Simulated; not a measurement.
A crystal relaxed with r2SCAN has space group C2/m (No. 12) and a = 6.390 Å, b = 2.729 Å, c = 6.076 Å, β = 120.8°.

```json
{"atom": "Na", "site": "2c", "x": "0.0000", "y": "0.0000", "z": "0.5000"}
{"atom": "Cu", "site": "2a", "x": "0.0000", "y": "0.0000", "z": "0.0000"}
{"atom": "Xx", "site": "4i", "x": "0.0681", "y": "0.5000", "z": "0.2271"}
```

With r2SCAN the valence top lies at A and the conduction bottom at D₂–A (0.50 of the way from D₂), 0.86 eV higher; the smallest vertical gap, at D₂–A (0.40 of the way from D₂), is 1.31 eV. HSE06 gives an indirect gap of 2.52 eV, from A to D₂–A (0.50 of the way from D₂); the least direct gap is 2.86 eV at D₂–A (0.55 of the way from D₂). Meshes: r2SCAN 10×10×6, HSE06 8×8×4. r2SCAN's ε∞ is a tensor with principal values 2.8, 4.0, 8.3.

**Question.** Which element is Xx?
A. O
B. Se
C. S
D. Te

**Answer.** A. Xx is O: NaCuO2 (C2/m) from a database structure. Around Na lie 6 O at 2.35–2.38 Å; around Cu lie 4 O at 1.83 Å; around O lie 2 Cu at 1.83 Å and 3 Na at 2.35–2.38 Å.

No spin polarisation and no zero-point or thermal motion.

Where an edge lies off the special points, it is a point of the mesh or the k point where a search put PBE's edge or least direct gap, reused for the other functionals, whose own edges may lie a little apart.

The meshes of the hybrids are coarse, so their gaps aren't converged to the digits shown.

Run times: 8 timed runs behind this (inputs of 4 atoms) needed 13 s to 6.1 min of wall time each (median 93 s), on 2 threads of Arm Neoverse N1. For example: PBE band structure, 13 s; r2SCAN single point, 30 s; PBE relaxation, 77 s; r2SCAN relaxation, 1.8 min; HSE06 single point, 5.6 min. The times give a sense of scale, and aren't a controlled comparison. The hosts were shared, so the times are rough. The program was a development build.
